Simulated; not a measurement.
# A series in volume scale on InAs

Results calculated with an electronic-structure code, not measured. Free energy against uniform scaling of the volume at fixed shape and fractions; periodic cell, basis, potentials, k mesh and filling as listed.

The cell before it is scaled or strained (space group Fm-3m, No. 225):
```
InAs
1.0
      0.0000     2.8773     2.8773
      2.8773     0.0000     2.8773
      2.8773     2.8773     0.0000
In As
1 1
Direct
  0.50000 0.50000 0.50000
  0.00000 0.00000 0.00000
```

Settings of every row: functional r2SCAN; dispersion none; potentials PAW; wave cutoff 571.44 eV; density cutoff 2285.8 eV; k mesh 6x6x6; k shift 0x0x0; occupations fermi dirac; smearing width 0.05 eV; spin none.

Limits: coarse k mesh, up to 40 meV an atom off; the cell comes from a prototype or a list of computed structures and needn't be the stable phase.

| row | volume scale | V (Å³/atom) | energy above lowest point (meV/atom) |
| --- | --- | --- | --- |
| 1 | 0.88 | 20.962 | 48.5 |
| 2 | 0.92 | 21.915 | 12.4 |
| 3 | 0.96 | 22.868 | 0 |
| 4 | 1 | 23.821 | 5.2 |
| 5 | 1.04 | 24.774 | 24.6 |
| 6 | 1.08 | 25.726 | ? |
| 7 | 1.12 | 26.679 | 95.5 |

Question: what energy above lowest point should row 6 give?

Worked fit of energy above lowest point. Take u = (V_r/V)^(2/3) − 1 with V_r = 23.345 Å³ an atom, which is twice the finite (Eulerian) strain; such expansions in the strain, on which the Birch-Murnaghan equation of state is built, carry the rest volume and the bulk modulus. The shown rows have u = 0.07442, 0.04304, 0.01386, -0.01337, -0.03883, -0.08515. Least squares give energy above lowest point = 0.46 − 201.3 × u + 11075 × u² + 3932 × u³ meV/atom; a parabola predicts inner rows, each left out in turn, worse (root mean square 0.66 against 0.38 meV/atom). The rows lie off it by 0.1, -0.2, 0.2, 0.1, -0.1, 0.0. Its lowest point lies at u = 0.0090, or V = 23.03 Å³ an atom, and the curvature there gives the bulk modulus at fixed shape and fractions, B = (4/9)(1 + u)² E″(u)/V = 70.4 GPa. The withheld row has u = -0.06269, so the fit gives 0.46 − 201.3 × (-0.06269) + 11075 × (-0.06269)² + 3932 × (-0.06269)³ = 55.6 meV/atom.

The calculation gave 55.6 meV/atom. The fit meets it to the printed digit.

Timing: 7 timed runs behind this (inputs of 2 atoms) took 2.1 to 2.8 s of wall time each (median 2.2 s), on one thread of Arm Neoverse V2. The hosts were shared, so the times are rough. The program was a development build.
